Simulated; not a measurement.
The system is GdSi2.

```xyz
3
Lattice="4.0593 0.0000 0.0000 -2.0297 3.5155 0.0000 0.0000 0.0000 4.0715" Properties=species:S:1:pos:R:3 pbc="T T T"
Gd    0.0000    0.0000    0.0000
Si    0.0000    2.3436    2.0357
Si    2.0297    1.1718    2.0357
```

The cell comes from a database or a generator and needn't be the stable form of this composition.

Base run:

- Program: an electronic-structure code
- Functional: PBE
- Potentials or basis: built-in PAW
- Cutoff: 420 eV (not typed: the program's choice for these potentials)
- k mesh: 8 × 8 × 7
- Occupations: gaussian, width 0.05 eV
- Spin: collinear spin, ferromagnetic start
- Starting moments: [7.0, 0.0, 0.0] μB

Its results: band gap on the k mesh none (metal or under the smearing width); pressure 0.5 GPa; net moment 6.56 μB per cell; site moments Gd +6.82; Si -0.06 μB.

Task: The run is repeated on the same cell with these changes: functional from PBE to LDA; occupations from gaussian, width 0.05 eV to gaussian, width 0.1 eV. What comes out?

Result: Band gap on the k mesh none (metal or under the smearing width); pressure -4.8 GPa; net moment 6.63 μB per cell; site moments Gd +6.81; Si -0.05 μB.

Caveats: spin-orbit coupling is left out, which moves the levels of the heavy elements; without U or exact exchange the f levels are misplaced, which can close gaps and shift moments and volumes; the PAW data sets come from PBE, with cores solved anew for the run's functional, which leaves a small shift of forces and pressure (some runs).

Wall times with 3 atoms in the input: PBE single point, 2.9 s; LDA single point, 3.3 s. They ran on 2 threads of Intel Xeon 6975P-C (Granite Rapids). Launch command: `dft run input.yaml --threads 2 --pin off --max-ram 5632MiB --backend cpu --events-out ev --progress --plain --runs-dir out`. Each time covers all that its run computed. The hosts were shared, and the program was a development build.
